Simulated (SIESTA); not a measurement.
Something may be wrong with this SIESTA 5.4.2 calculation of MgSe.

File MgSe.fdf:

```
SystemName                      MgSe
SystemLabel                     MgSe
NumberOfSpecies                 2
NumberOfAtoms                   2
%block ChemicalSpeciesLabel
  1  34 Se
  2  12 Mg
%endblock ChemicalSpeciesLabel

UseStructFile                   true

%block kgrid.MonkhorstPack
    8   0   0  0.0
    0   8   0  0.0
    0   0   8  0.0
%endblock kgrid.MonkhorstPack
XC.Functional                   GGA
XC.Authors                      PBE0
PAO.BasisSize                   DZP
PAO.EnergyShift                 0.003 Ry
Mesh.Cutoff                     800 Ry
OccupationFunction              FD
ElectronicTemperature           0.05 eV
MaxSCFIterations                80
SCF.MustConverge                false
SCF.Mixer.Method                Pulay
SCF.Mixer.Weight                0.25
SCF.Mixer.History               8
SCF.DM.Tolerance                5.0e-05
SCF.H.Tolerance                 1.0e-03 eV
WriteForces                     true
Charge.Mulliken                 end
%block PAO.Basis
  Se 4
  n=4 0 2
    5.139 0.000
  n=4 1 2
    6.735 0.000
  n=3 2 2
    2.657 0.000
  n=4 2 1
    6.735
  Mg 4
  n=2 0 2
    2.604 0.000
  n=3 0 2
    8.245 0.000
  n=2 1 2
    2.943 0.000
  n=3 1 1
    8.245
%endblock PAO.Basis
```

MgSe.STRUCT_IN

```
   0.0000000000     2.9689276942     2.9689276942
   2.9689276942     0.0000000000     2.9689276942
   2.9689276942     2.9689276942     0.0000000000
2
1  34    0.7500000000     0.7500000000     0.7500000000
2  12    0.0000000000     0.0000000000     0.0000000000
```

Potentials or basis: PseudoDojo 0.4 standard (PBE files), DZP (energy shift 0.003 Ry; two zetas on semicore shells).

Run with:

```console
$ siesta < MgSe.fdf > MgSe.out 2>&1
```

MgSe.out:

```text
Version         : 5.4.2

                           ***********************
                           *  WELCOME TO SIESTA  *
                           ***********************

 NOTE: Siesta V5 introduces some new defaults for basis-set generation
 NOTE: which might lead to slightly different numerical results.
 NOTE: Please see the manual for full details and compatibility measures.

reinit: Reading from standard input
reinit: Dumping input in INPUT_TMP.87024
************************** Dump of input data file ****************************
SystemName                      MgSe
SystemLabel                     MgSe
NumberOfSpecies                 2
NumberOfAtoms                   2
%block ChemicalSpeciesLabel
  1  34 Se
  2  12 Mg
%endblock ChemicalSpeciesLabel
UseStructFile                   true
%block kgrid.MonkhorstPack
    8   0   0  0.0
    0   8   0  0.0
    0   0   8  0.0
%endblock kgrid.MonkhorstPack
XC.Functional                   GGA
XC.Authors                      PBE0
PAO.BasisSize                   DZP
PAO.EnergyShift                 0.003 Ry
Mesh.Cutoff                     800 Ry
OccupationFunction              FD
[... 697 lines left out ...]

siesta: Cell volume =         52.339414 Ang**3

siesta: Pressure (static):
siesta:                Solid            Molecule  Units
siesta:           0.00068555          0.00068557  Ry/Bohr**3
siesta:           0.06294461          0.06294617  eV/Ang**3
siesta:         100.84838400        100.85087668  kBar

Basis Enthalpy Calculation:
    Basis Pressure for species 1(Se) :      0.2000000 GPa
    Basis Pressure for species 2(Mg) :      0.2000000 GPa

    Orbital volume contribution        =           1.741365 eV
    (Free)E + p_basis*V_orbitals       =       -4708.288586 eV
    (Free)Eharris+ p_basis*V_orbitals  =       -4708.288586 eV

mulliken: Atomic and Orbital Populations:

Species: Se
Atom  Qatom  Qorb
               4s      4s      4py     4pz     4px     4py     4pz     4px
               3dxy    3dyz    3dz2    3dxz    3dx2-y2 3dxy    3dyz    3dz2
               3dxz    3dx2-y2 4dxy    4dyz    4dz2    4dxz    4dx2-y2
   1 16.208   1.593   0.098   1.632   1.632   1.632  -0.127  -0.127  -0.127
              2.100   2.100   2.102   2.100   2.102  -0.100  -0.100  -0.101

             -0.100  -0.101   0.001   0.001  -0.003   0.001  -0.003

Species: Mg
Atom  Qatom  Qorb
               2s      2s      3s      3s      2py     2pz     2px     2py
               2pz     2px     3py     3pz     3px
   2  9.792   2.023  -0.024   0.755  -0.024   2.098   2.098   2.098  -0.081
             -0.081  -0.081   0.338   0.338   0.338

mulliken: Qtot =       26.000

Mulliken Atomic Populations:
Atom #   charge [q] valence [e]  Species
     1    -0.207821   16.207821  Se
     2     0.207821    9.792179  Mg
 Total     0.000000

Job completed
```

Q: Diagnose the run.

A: Self-consistency was reached. The input holds a flaw that was put in on purpose: hybrid's name, of which only the semilocal part is applied (XC.Mix = left out; XC.Functional = GGA; XC.Authors = PBE0). The program doesn't stop on it, so the numbers can't be trusted though the run ends normally.

The PBE single point behind this (2 atoms in its input) needed 22 s of wall time on one thread of Intel Xeon 6975P-C (Granite Rapids). The host was shared with other jobs.
